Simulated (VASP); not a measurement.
A calculation with VASP 6.6.1 of ZnBr2 (ASE script, Cartesian positions):

The input run.py:

```python
from ase.calculators.vasp import Vasp
from ase.dft.bandgap import bandgap
from ase.io import read

atoms = read('ZnBr2.xyz')
calc = Vasp(
    directory='calc',
    xc='pbesol',
    pp='PBE',
    setups='minimal',
    prec='Accurate',
    encut=500,
    ediff=1e-06,
    ismear=0,
    sigma=0.05,
    lreal=False,
    lasph=True,
    nelm=100,
    algo='Normal',
    isif=2,
    lwave=False,
    lcharg=False,
    kpts=[8, 8, 4],
    gamma=True,
    nbands=20,
)
atoms.calc = calc

print('energy (eV):', atoms.get_potential_energy())
print('free energy (eV):', atoms.get_potential_energy(force_consistent=True))
print('forces (eV/A):')
print(atoms.get_forces())
print('stress (eV/A^3, Voigt):', atoms.get_stress())
print('Fermi level (eV):', calc.get_fermi_level())
gap, top, bottom = bandgap(calc)
print('band gap (eV):', gap, 'from (spin, k, band)', top, 'to', bottom)
```

The input ZnBr2.xyz:

```xyz
3
Lattice="3.1604698777 -2.1405319500 0.0000000000 3.1604698777 2.1405319500 0.0000000000 -1.2406701804 0.0000000000 6.9558432287" Properties=species:S:1:pos:R:3 pbc="T T T"
Br     4.3771431008      0.0000000000      1.4495768613
Br     0.7031264742      0.0000000000      5.5062663674
Zn     0.0000000000      0.0000000000      0.0000000000
```

Potentials or basis: VASP PAW PBE potentials, release 64 (Br, Zn).

The run is started by

```bash
$ python run.py
```

The cell comes from a database or a generator and needn't be the stable form of this composition.

Write the same calculation in another form: native input, structure from a POSCAR.

As run:

INCAR

```
SYSTEM = ZnBr2
  ALGO = Fast
  EDIFF = 1E-6
  ENCUT = 500
  GGA = PS
  ISIF = 2
  ISMEAR = 0
  LASPH = .True.
  LCHARG = .False.
  LREAL = .False.
  LWAVE = .False.
  NBANDS = 20
  NELM = 100
  PREC = Accurate
  SIGMA = 0.05
```

Contents of KPOINTS:

```
k-points
0
Gamma
  8 8 4
  0 0 0
```

The input POSCAR:

```
ZnBr2
1.0
    3.1604698777     -2.1405319500      0.0000000000
    3.1604698777      2.1405319500      0.0000000000
   -1.2406701804      0.0000000000      6.9558432287
Br Zn
2 1
Direct
    0.7333870000      0.7333870000      0.2083970000
    0.2666130000      0.2666130000      0.7916030000
    0.0000000000      0.0000000000      0.0000000000
```

Potentials or basis: VASP PAW PBE potentials, release 64 (Br, Zn).

The run is started by

```bash
$ cat potpaw_PBE.64/Br/POTCAR potpaw_PBE.64/Zn/POTCAR > POTCAR
$ mpirun -np 1 vasp_std > vasp.out
```

Both were run:

|  | ASE script, Cartesian positions | native input, structure from a POSCAR |
| --- | --- | --- |
| Pressure | -2.1 GPa | -2.1 GPa |
| Largest force | 0.200 eV/Å | 0.200 eV/Å |
| Band gap on the k mesh | 3.06 eV, indirect (least direct gap 3.14 eV) | 3.06 eV, indirect (least direct gap 3.14 eV) |

Keys that steer only the numerical path or the files written may differ.

Caveat: the PAW data sets were made with another functional, which shifts forces and pressure a little; this functional lacks dispersion, which binds the layers, so the pressure and a relaxed spacing across them are unreliable.

Run times: of two timed runs behind this (PBEsol single point; inputs of 3 atoms), the shorter took 61 s of wall time and the longer 65 s, on one MPI rank of Intel Xeon 6975P-C (Granite Rapids). The hosts were shared with other jobs, which can slow a run.
